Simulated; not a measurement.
# ZrO2 (Fm-3m): relaxation of the ions from a Python script

Where do the atoms of ZrO2 (Fm-3m) settle in the given cell? Aim: a relaxation of the ions, for ZrO2 (Fm-3m), run from a script.

The COD entry's cell or inner coordinates are ideal or old and differ from later refinements, so a difference from it is no clean test against experiment.

All numbers are computed with the Python package of the program. Level of theory: DFT PBE, plane waves, PAW.

**1. The structure**

It takes space group Fm-3m (No. 225, cubic). The conventional cell has a = 5.070 Å, b = 5.070 Å, c = 5.070 Å, α = 90.00°, β = 90.00°, γ = 90.00°. Zr (site symmetry m-3m) is surrounded by 8 O at 2.20 Å. Around O (site symmetry -43m) lie 4 Zr at 2.20 Å.

No structure file is read: the coordinates are typed or built in the script.

**2. The script**

run_relax.py reads:

```python
import dft as az
from ase import Atoms
import matplotlib.pyplot as plt
import numpy as np

params = {
    "kmesh": (4, 4, 4),
    "filling": "cold",
    "smearing_width": 0.05,
    "force_tol": 0.005,
}


def main() -> None:
    atoms = Atoms(
        ["Zr", "O", "O"],
        scaled_positions=[
            (0.0, 0.0, 0.0),
            (0.25, 0.25, 0.25),
            (0.75, 0.75, 0.75),
        ],
        cell=[
            (0.0, 2.535, 2.535),
            (2.535, 0.0, 2.535),
            (2.535, 2.535, 0.0),
        ],
        pbc=True,
    )
    atoms.rattle(stdev=0.025, seed=11)
    xtal = az.Crystal.from_ase(atoms)

    model = (
        xtal.calculation()
        .kpoints(*params["kmesh"])
        .occupations(params["filling"], width=params["smearing_width"])
        .relax(force_tolerance=params["force_tol"])
    )
    steps = []


    def collect(event):
        if event["event"] == "relax_step":
            steps.append(event["data"])


    res = model.session().plan().execute(on_event=collect)
    r = res.report
    for s in steps:
        flag = "" if s["accepted"] else "  (rejected)"
        print("step %2d  E = %.5f eV  largest force component = %.4f eV/A%s" % (s["step"], s["lagrangian_ev"], s["allowed_force_max_ev_ang"], flag))

    first, last = steps[0], steps[-1]
    symbols = [site.symbol for site in res.lattice.sites]
    print(f"energy gained {first['lagrangian_ev'] - last['lagrangian_ev']:.4f} eV in {len(steps) - 1} steps")

    moved = np.linalg.norm(np.array(last["positions_ang"]) - np.array(first["positions_ang"]), axis=1)
    print("displacement by atom (A):", " ".join(f"{s}:{d:.3f}" for s, d in zip(symbols, moved)))

    fig, (top, bottom) = plt.subplots(2, 1, sharex=True, figsize=(4.5, 4))
    top.plot([s["lagrangian_ev"] - last["lagrangian_ev"] for s in steps], "o-")
    top.set_ylabel("E - E(final) (eV)")
    bottom.semilogy([max(s["allowed_force_max_ev_ang"], 1e-6) for s in steps], "s-")
    bottom.set(xlabel="step", ylabel="largest force (eV/A)")
    fig.tight_layout()
    fig.savefig("relax.png", dpi=100)

    print("atom   start x y z (A)              end x y z (A)")
    for symbol, a, b in zip(symbols, first["positions_ang"], last["positions_ang"]):
        print(f"{symbol:3s}", " ".join(f"{v:8.4f}" for v in a), "  ", " ".join(f"{v:8.4f}" for v in b))

    n_atoms = len(r["lattice"]["sites"])
    print("F =", round(r["free_energy_ev"], 4), "eV for", n_atoms, "atoms")
    print("E(sigma -> 0) =", round(r["energy_sigma0_ev"], 4), "eV, TS =", round(r["entropy_ts_ev"], 5), "eV")
    print("closed by", r["closed_by"], "after", r["n_iterations"], "iterations")


if __name__ == "__main__":
    main()
```

**3. Launch**

Started as:

```bash
> python run_relax.py
```

Standard output:

```text
DeckWarning: basis.ecutwfc = 420 eV, auto-derived from the records' recommended cutoffs: set by Zr (normal level)
step  1  E = -5323.76634 eV  largest force component = 0.7461 eV/A
step  2  E = -5323.78873 eV  largest force component = 0.3782 eV/A
step  3  E = -5323.80172 eV  largest force component = 0.0079 eV/A
step  4  E = -5323.80172 eV  largest force component = 0.0079 eV/A
step  5  E = -5323.80172 eV  largest force component = 0.0001 eV/A
energy gained 0.0354 eV in 4 steps
displacement by atom (A): Zr:0.057 O:0.055 O:0.016
atom   start x y z (A)              end x y z (A)
Zr    0.0437  -0.0072  -0.0121     -0.0120   0.0002  -0.0032
O     1.2012   1.2673   1.2595      1.2555   1.2677   1.2643
O     3.7891   3.8104   3.8130      3.7905   3.8027   3.7993
F = -5323.8017 eV for 3 atoms
E(sigma -> 0) = -5323.8017 eV, TS = 0.0 eV
closed by deck_thresholds after 5 iterations
```

(Warnings from the package without file and line.)

Run time: 7.7 s. Hardware: 1 thread of Intel Xeon 6975P-C (Granite Rapids), shared host; peak memory 0.45 GiB.

Lines on the test bed's own set-up are left out of the output.

**4. The run's own record**

From the engine's report, whether the script printed it or not:

```
                                                                  item        value
                                                     SCF cycles in all           26
                                                       k-points solved           36
                                                           plane waves          609
                                                                 bands           16
                                                     valence electrons           24
                                                      free energy (eV)  -5323.80172
                                                      Fermi level (eV)       14.077
lowest empty less highest filled level on the mesh, by band count (eV)        3.392
```

**5. Path of the relaxation**

Step by step:

| step | E - E(step 1) (eV/cell) | largest force component (eV/Å) |
| --- | --- | --- |
| 1 | 0.0000 | 0.7461 |
| 2 | -0.0224 | 0.3782 |
| 3 | -0.0354 | 0.0079 |
| 4 | -0.0354 | 0.0079 |
| 5 | -0.0354 | 0.0001 |

Step 1 is the start.

**6. Again, from the shell**

Run from a file, the same calculation prints its log.

input.yaml reads:

```yaml
crystal:
  lattice:
    - [0.0, 2.535, 2.535]
    - [2.535, 0.0, 2.535]
    - [2.535, 2.535, 0.0]
  atoms:
    - { symbol: Zr, position: [-0.0124264934435, 0.007647744605031, 0.009605260733284] }
    - { symbol: O, position: [0.2614664820815, 0.2353813348439, 0.2384518154592] }
    - { symbol: O, position: [0.7562775283378, 0.7478748455897, 0.7468329516269] }
kpoints:
  mp_grid: { grid: [4, 4, 4] }
scf:
  occupations: { method: cold, width: 0.05 }
relax:
  f_tol: 0.005
```

Started as:

```bash
> dft run input.yaml --threads 1 --pin off --max-ram 3072MiB --backend cpu --events-out ev --progress --plain --runs-dir out
```

Standard output:

```text
Warning: RAYON_NUM_THREADS=1 ignored (pool sized by the plan → 1); use --threads N
The last accepted step is kept in <dir> (removed where the run ends without a failure and the disk answers)
Engine: dft, x86_64-unknown-linux-gnu
Pseudopotentials: kind: paw
Pseudopotential: Zr, paw, valence charge 12, recommended cutoff 420 eV (normal), Zr.paw
Pseudopotential: O, paw, valence charge 6, recommended cutoff 420 eV (normal), O.paw
Functional definition: PBE
  parameter kappa = 0.804
  parameter beta = 0.06672455060314922
  exchange = pbe_x(kappa = kappa, mu = beta*pi^2/3)
  correlation = pbe_c(beta = beta)
Crystal: 3 atoms, lattice volume = 32.581 Å³
Basis set: ecut = 420 eV, 609 PW (Γ), exchange–correlation on 48×48×48 points (8 copies of the dense FFT grid, shifted against one another)
Bands: 16, of which v1, the nominal top of the filled ones, is band 12 counted from 1 (11 counted from 0)
Symmetry: 1 space group operations
Space group: P1 (ITA 1), of the structure as read, at distance tolerance 3.2e-5 Å
k-points: 36 of 64 (time reversal used)
Non-local potential: Zr, projectors of the file, l = 0: 3, l = 1: 2, l = 2: 2, l = 3: 2
Non-local potential: O, projectors of the file, l = 0: 2, l = 1: 2, l = 2: 1
PAW form: soft (Blöchl's): semilocal exchange-correlation on the pseudo side does not see the compensation charge
PAW one-centre angular grid: Zr, 590 points (default); XC on 64 Gauss nodes
PAW one-centre angular grid: O, 110 points (default); XC on 64 Gauss nodes
Initial density: superposition of atomic densities (neutral atoms: chi_scale 0, normalization atom), corrected by the library's trained network
Initial wavefunctions: pseudopotential atomic-orbital guess
Functional: x = pbe(κ = 0.804, μ = 0.2195149727645171), c = pbe(β = 0.06672455060314922)
SCF iter   1: F=—  HF=-5323.766357 eV  |F-HF|=—  |Δ(HF+E_count)|=         —  Δρ=2.29e-3  dr2=9.83e-4  ethr=1.77e-3  ⟨swp⟩=5.9  Hψ=2605  notcnv=0
preconditioner: auto → none  [insulator: Δε(μ)=3.405 eV  Ē_g=17.372 eV  σ=0.050 eV  W_gap=1.00  n_scr=14 (ndim 8)  ℏωp=30.5 eV  f_vac=0.022  D(μ)=0.00/eV (n_scr^D=0)  ε∞_Penn≈4.1]
SCF iter   2: F=—  HF=-5323.766410 eV  |F-HF|=—  |Δ(HF+E_count)|=   5.39e-5  S|Δr|=    0.00e0  Δρ=1.44e-3  dr2=4.78e-4  ethr=4.10e-6  ⟨swp⟩=2.0  Hψ=1294  notcnv=0
SCF iter   3: F=—  HF=-5323.766260 eV  |F-HF|=—  |Δ(HF+E_count)|=   1.51e-4  S|Δr|=    0.00e0  Δρ=6.62e-4  dr2=2.85e-5  ethr=1.99e-6  ⟨swp⟩=2.0  Hψ=805  notcnv=0
SCF iter   4: F=—  HF=-5323.766329 eV  |F-HF|=—  |Δ(HF+E_count)|=   6.92e-5  S|Δr|=    0.00e0  Δρ=1.85e-4  dr2=2.63e-6  ethr=1.19e-7  ⟨swp⟩=2.1  Hψ=949  notcnv=0
SCF iter   5: F=—  HF=-5323.766337 eV  |F-HF|=—  |Δ(HF+E_count)|=   7.75e-6  S|Δr|=    0.00e0  Δρ=7.07e-5  dr2=1.30e-6  ethr=2.60e-9  ⟨swp⟩=4.8  Hψ=2129  notcnv=0
SCF iter   6: F=-5323.766337 eV  HF=-5323.766337 eV  |F-HF|=2.89e-8  |Δ(HF+E_count)|=   3.67e-8  S|Δr|=    0.00e0  Δρ=1.87e-5  dr2=5.47e-8  ethr=2.60e-9  ⟨swp⟩=2.9  Hψ=2050  notcnv=0
SCF 1 converged in 6 iterations: F = -5323.766337 eV  dr2 = 5.47e-8
relax step   1: F+E_penalty+E_count = -5323.76633689 eV  Δ(F+E_penalty+E_count) = +0.000e0 eV  max|allowed force component| = 7.461e-1 eV/Å  Δτ_max = 0.0000 Å  (6 SCF iters, dr2 threshold 6.25e-7 eV, accepted)
Initial density: handed on by an earlier stage of this run
Initial wavefunctions: those handed on with the density
iter 1 solved again at ethr=1.24e-5 eV; its pass at ethr=3.10e-3 eV (dr2=2.98e-3 eV) is discarded
SCF iter   1: F=—  HF=-5323.789714 eV  |F-HF|=—  |Δ(HF+E_count)|=         —  Δρ=3.13e-3  dr2=3.04e-3  ethr=1.24e-5  ⟨swp⟩=2.0  Hψ=2513  notcnv=0
preconditioner: auto → none  [insulator: Δε(μ)=3.387 eV  Ē_g=17.365 eV  σ=0.050 eV  W_gap=1.00  n_scr=14 (ndim 8)  ℏωp=30.5 eV  f_vac=0.023  D(μ)=0.00/eV (n_scr^D=0)  ε∞_Penn≈4.1]
SCF iter   2: F=—  HF=-5323.788715 eV  |F-HF|=—  |Δ(HF+E_count)|=   9.99e-4  S|Δr|=    0.00e0  Δρ=1.33e-3  dr2=2.71e-4  ethr=1.24e-5  ⟨swp⟩=2.2  Hψ=827  notcnv=0
SCF iter   3: F=—  HF=-5323.788733 eV  |F-HF|=—  |Δ(HF+E_count)|=   1.83e-5  S|Δr|=    0.00e0  Δρ=5.50e-4  dr2=6.23e-5  ethr=1.13e-6  ⟨swp⟩=2.1  Hψ=827  notcnv=0
SCF iter   4: F=—  HF=-5323.788731 eV  |F-HF|=—  |Δ(HF+E_count)|=   2.74e-6  S|Δr|=    0.00e0  Δρ=3.16e-4  dr2=2.18e-5  ethr=1.45e-7  ⟨swp⟩=5.0  Hψ=2194  notcnv=0
SCF iter   5: F=—  HF=-5323.788729 eV  |F-HF|=—  |Δ(HF+E_count)|=   1.90e-6  S|Δr|=    0.00e0  Δρ=1.35e-4  dr2=3.89e-6  ethr=9.10e-8  ⟨swp⟩=4.0  Hψ=1842  notcnv=0
SCF iter   6: F=-5323.788728 eV  HF=-5323.788728 eV  |F-HF|=2.87e-8  |Δ(HF+E_count)|=   4.25e-7  S|Δr|=    0.00e0  Δρ=3.51e-5  dr2=1.82e-7  ethr=1.62e-8  ⟨swp⟩=4.0  Hψ=1713  notcnv=0
SCF 2 converged in 6 iterations: F = -5323.788728 eV  dr2 = 1.82e-7
relax step   2: F+E_penalty+E_count = -5323.78872831 eV  Δ(F+E_penalty+E_count) = -2.239e-2 eV  max|allowed force component| = 3.782e-1 eV/Å  Δτ_max = 0.0346 Å  (6 SCF iters, dr2 threshold 3.48e-5 eV, accepted)
SCF iter   1: F=—  HF=-5323.803712 eV  |F-HF|=—  |Δ(HF+E_count)|=         —  Δρ=5.85e-3  dr2=6.89e-3  ethr=1.97e-4  ⟨swp⟩=4.8  Hψ=2332  notcnv=0
preconditioner: auto → none  [insulator: Δε(μ)=3.395 eV  Ē_g=17.356 eV  σ=0.050 eV  W_gap=1.00  n_scr=14 (ndim 8)  ℏωp=30.5 eV  f_vac=0.024  D(μ)=0.00/eV (n_scr^D=0)  ε∞_Penn≈4.1]
SCF iter   2: F=—  HF=-5323.801684 eV  |F-HF|=—  |Δ(HF+E_count)|=   2.03e-3  S|Δr|=    0.00e0  Δρ=2.55e-3  dr2=6.93e-4  ethr=2.87e-5  ⟨swp⟩=2.3  Hψ=1107  notcnv=0
SCF iter   3: F=—  HF=-5323.801701 eV  |F-HF|=—  |Δ(HF+E_count)|=   1.74e-5  S|Δr|=    0.00e0  Δρ=6.91e-4  dr2=4.12e-5  ethr=2.89e-6  ⟨swp⟩=2.0  Hψ=923  notcnv=0
SCF iter   4: F=—  HF=-5323.801716 eV  |F-HF|=—  |Δ(HF+E_count)|=   1.52e-5  S|Δr|=    0.00e0  Δρ=1.07e-4  dr2=2.86e-6  ethr=3.72e-8  ⟨swp⟩=4.1  Hψ=2015  notcnv=0
SCF iter   5: F=—  HF=-5323.801717 eV  |F-HF|=—  |Δ(HF+E_count)|=   6.06e-7  S|Δr|=    0.00e0  Δρ=1.13e-4  dr2=3.74e-6  ethr=1.19e-8  ⟨swp⟩=4.1  Hψ=1846  notcnv=0
SCF iter   6: F=-5323.801716 eV  HF=-5323.801716 eV  |F-HF|=3.93e-7  |Δ(HF+E_count)|=   6.95e-7  S|Δr|=    0.00e0  Δρ=4.02e-5  dr2=4.56e-7  ethr=1.19e-8  ⟨swp⟩=3.8  Hψ=1495  notcnv=0
SCF 3 converged in 6 iterations: F = -5323.801716 eV  dr2 = 4.56e-7
relax step   3: F+E_penalty+E_count = -5323.80171596 eV  Δ(F+E_penalty+E_count) = -1.299e-2 eV  max|allowed force component| = 7.891e-3 eV/Å  Δτ_max = 0.0449 Å  (6 SCF iters, dr2 threshold 8.94e-6 eV, accepted)
iter 1 solved again at ethr=2.12e-9 eV; its pass at ethr=3.10e-3 eV (dr2=5.10e-7 eV) is discarded
SCF iter   1: F=—  HF=-5323.801819 eV  |F-HF|=—  |Δ(HF+E_count)|=         —  Δρ=4.23e-5  dr2=5.07e-7  ethr=2.12e-9  ⟨swp⟩=1.0  Hψ=2021  notcnv=0
preconditioner: auto → none  [insulator: Δε(μ)=3.393 eV  Ē_g=17.355 eV  σ=0.050 eV  W_gap=1.00  n_scr=14 (ndim 8)  ℏωp=30.5 eV  f_vac=0.024  D(μ)=0.00/eV (n_scr^D=0)  ε∞_Penn≈4.1]
SCF iter   2: F=—  HF=-5323.801716 eV  |F-HF|=—  |Δ(HF+E_count)|=   1.02e-4  S|Δr|=    0.00e0  Δρ=4.27e-5  dr2=5.42e-7  ethr=2.11e-9  ⟨swp⟩=2.0  Hψ=1008  notcnv=0
SCF iter   3: F=-5323.801716 eV  HF=-5323.801716 eV  |F-HF|=1.74e-9  |Δ(HF+E_count)|=   1.22e-7  S|Δr|=    0.00e0  Δρ=5.73e-6  dr2=5.25e-9  ethr=1.04e-10  ⟨swp⟩=3.0  Hψ=2325  notcnv=0
SCF 4 converged in 3 iterations: F = -5323.801716 eV  dr2 = 5.25e-9
relax step   4: F+E_penalty+E_count = -5323.80171627 eV  Δ(F+E_penalty+E_count) = -3.091e-7 eV  max|allowed force component| = 7.940e-3 eV/Å  Δτ_max = 0.0000 Å  (3 SCF iters, accepted)
SCF iter   1: F=—  HF=-5323.801825 eV  |F-HF|=—  |Δ(HF+E_count)|=         —  Δρ=1.04e-4  dr2=2.25e-6  ethr=1.02e-7  ⟨swp⟩=2.0  Hψ=1440  notcnv=0
SCF iter   2: F=—  HF=-5323.801722 eV  |F-HF|=—  |Δ(HF+E_count)|=   1.02e-4  S|Δr|=    0.00e0  Δρ=4.50e-5  dr2=2.32e-7  ethr=9.39e-9  ⟨swp⟩=2.9  Hψ=1297  notcnv=0
SCF iter   3: F=—  HF=-5323.801722 eV  |F-HF|=—  |Δ(HF+E_count)|=   2.55e-8  S|Δr|=    0.00e0  Δρ=1.61e-5  dr2=4.37e-8  ethr=1.04e-10  ⟨swp⟩=4.7  Hψ=2059  notcnv=0
SCF iter   4: F=—  HF=-5323.801722 eV  |F-HF|=—  |Δ(HF+E_count)|=   3.75e-9  S|Δr|=    0.00e0  Δρ=1.02e-5  dr2=2.65e-8  ethr=1.04e-10  ⟨swp⟩=4.8  Hψ=1908  notcnv=0
SCF iter   5: F=-5323.801722 eV  HF=-5323.801722 eV  |F-HF|=1.24e-9  |Δ(HF+E_count)|=   4.84e-9  S|Δr|=    0.00e0  Δρ=2.85e-6  dr2=1.85e-9  ethr=1.04e-10  ⟨swp⟩=4.0  Hψ=1784  notcnv=0
SCF 5 converged in 5 iterations: F = -5323.801722 eV  dr2 = 1.85e-9
relax step   5: F+E_penalty+E_count = -5323.80172221 eV  Δ(F+E_penalty+E_count) = -5.941e-6 eV  max|allowed force component| = 1.348e-4 eV/Å  Δτ_max = 0.0007 Å  (5 SCF iters, accepted)
SCF converged after 5 iterations
Stability not checked: this state was not tested for a lower state beside it, because cold or Methfessel-Paxton smearing, or corrected tetrahedra, fill the levels in a way that the test cannot read (fill_not_monotonic; see scf.lower_state_search)
Free energy (F): -5323.801722 eV
Harris-Foulkes:  -5323.801722 eV  (|F-HF|=1.24e-9)
Internal energy: -5323.801722 eV  (E = F + TS)
E sigma→0 (E₀):  -5323.801722 eV
Fermi energy:    14.077384 eV
Step filling:    the computed levels leave a gap of 3.3924 eV = 67.8 smearing widths at the electron count; against every level under it full and every level over it empty, smearing changes F+E_penalty+E_count by +0.00e0 meV and its σ→0 estimate by +0.00e0 meV
--- Per-component energies (eV) ---
  E_band       = -56.250473
  E_kinetic    = 689.102825
  E_local      = -1130.940455  (includes V_loc(G=0)·N_el)
  E_nonlocal   = 171.193541
  E_hartree    = 373.963330
  E_xc         = -312.415482
  E_vxc        = -383.460676  (∫ρ·V_xc dr)
  E_paw        = -3268.959244  (= ΣΔE_a)
  E_vpaw       = -150.078030  (= ΣTr[D̂ρ^β])
  E_aug_tail   = 0.005057  (compensation charges beyond the density's cutoff)
  E_ewald      = -1845.751293
  E_smearing   = -0.000000  (= −TS)
  E_closure    = -0.000000  (closes the sum)
  Σ components = -5323.801722   (vs F -5323.801722, Δ=0.00e0)
--- Forces (eV/Å), atoms counted from 1 ---
  atom   1  Zr    -0.00003093     0.00009069     0.00013441
  atom   2  O     -0.00001203    -0.00008004    -0.00009650
  atom   3  O      0.00004625    -0.00001136    -0.00003914
  max |Σ_I F_I| component: 3.29e-6 eV/Å
--- Relaxed structure (5 steps of the walk, 5 accepted, 0 SCFs on fresh bases) ---
  F+E_penalty+E_count = -5323.80172221 eV   max|allowed force component| = 1.348e-4 eV/Å
  atoms:
    - { symbol: Zr, position: [0.0017658664032663392, -0.0030320805764656915, -0.0017011941033013454] }
    - { symbol: O, position: [0.2517761773152821, 0.24696825472496994, 0.24829598036827985] }
    - { symbol: O, position: [0.7517754732572518, 0.7469677508901268, 0.7482952415544053] }
```

Run time: 6 s. Hardware: 1 thread of Intel Xeon 6975P-C (Granite Rapids), shared host; peak memory 0.36 GiB.

Script and command line differ by 0.000 meV in the energy.

**7. Results**

| quantity | value |
| --- | --- |
| free energy | -5323.8017 eV (-1774.6006 eV/atom) |
| moves of the relaxation | 3 |
| energy gained | 11.8 meV/atom |
| last largest force component | 0.0001 eV/Å |

What this shows: After 3 moves the largest shift is 0.057 Å, of atom 1 (Zr). The script had first distorted the structure, so the gain undoes that, in part or whole. Within 0.02 Å the atoms end in space group Fm-3m, from P1 at the start. What to keep in mind:
- No spin polarisation was allowed.
- Energy and stress may still move on a finer k-point mesh.
- Energies along a relaxation are free energies. A last row that repeats the one before re-solves the same geometry more tightly.
- Of the deposited cell: the entry's cell lengths or inner coordinates differ somewhat from later room-temperature determinations.
- No functional is typed, so the default, PBE, holds.
